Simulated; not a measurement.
# Field gradients of Ta₅Si₃ from run to run

Cell of run 1: a structure deposited in the COD, its atoms then relaxed with PBE in this cell.

Space group I4/mcm (No. 140); a = 6.5170, c = 11.8730 Å.

| site | Wyckoff | site symmetry | x | y | z |
| --- | --- | --- | --- | --- | --- |
| Ta1 | 16l | ..m | 0.1646 | 0.6646 | 0.1503 |
| Ta9 | 4c | 4/m.. | 0.0000 | 0.0000 | 0.0000 |
| Si11 | 4a | 422 | 0.0000 | 0.0000 | 0.2500 |
| Si13 | 8h | m.2m | 0.8699 | 0.3699 | 0.5000 |

One atom of each set is listed; the run and its k-mesh use a cell of 16 atoms with edges of 7.52, 7.52, 7.52 Å.

All runs are DFT with the program (plane waves and PAW, scalar-relativistic unless spin–orbit coupling is named, Γ-centred meshes, Fermi–Dirac smearing where given) in this cell.

Run 1: PBE, atoms relaxed; 420 eV, 8×8×8 k-points, smearing 0.05 eV.
Run 2: r2SCAN, at the relaxed atoms; 500 eV, 8×8×8 k-points, smearing 0.05 eV.
Run 3: PBE with spin–orbit coupling, at the relaxed atoms; 420 eV, 8×8×8 k-points, smearing 0.05 eV.
Run 4: LDA, at the relaxed atoms; 420 eV, 8×8×8 k-points, smearing 0.05 eV.
Run 5: PBEsol, at the relaxed atoms; 420 eV, 8×8×8 k-points, smearing 0.05 eV.

```csv
run,Ta1 V_zz (η),Ta9 V_zz (η),Si11 V_zz (η),Si13 V_zz (η)
1,-9.27 (0.76),12.54 (0.00),1.95 (0.00),2.27 (0.67)
2,-8.97 (0.76),12.42 (0.00),1.86 (0.00),2.27 (0.63)
3,-9.55 (0.77),12.74 (0.00),1.97 (0.00),2.26 (0.65)
4,?,?,?,?
5,-9.24 (0.76),12.42 (0.00),1.96 (0.00),2.24 (0.68)
```

V_zz in 10²¹ V/m².

(1) Estimate the row of run 4.

Results:

(1) Ta1: -9.57 (0.75); Ta9: 13.03 (0.00); Si11: 1.98 (0.00); Si13: 2.30 (0.69). It lies nearest to run 3, from whose tensors on these sites it differs by 0.29 at most (largest principal value of the difference, on Ta9). Taken one at a time, the functional (between the two that differ most) moves the tensors on these sites by up to 0.61 (largest principal value of the change, on Ta9), spin–orbit coupling by 0.35 (Ta1). Without a gap such differences can lie within the error of the k-mesh, so this order isn't firm.

With these PAW files V_zz is typically within 2 to 3 % of all-electron values, but misses above 10 % occur on Ta. In runs 1, 2, 3, 4, 5 there is no gap above 0.1 eV, so the gradients can move by 10 % or more with the k-mesh. The cell isn't the equilibrium one in run 4 (calculated pressure -6 GPa), and the entry's cell may itself be off.

Timing: 5 timed runs behind this (inputs of 16 atoms) needed 26 s to 3.1 min of wall time each (median 42 s), on 4 threads of Intel Xeon Platinum 8488C (Sapphire Rapids). Launch command: `dft run input.yaml --threads 4 --pin off --max-ram 8192MiB --backend cpu --events-out ev --progress --plain --runs-dir out`. The hosts were shared, and the program was a development build.
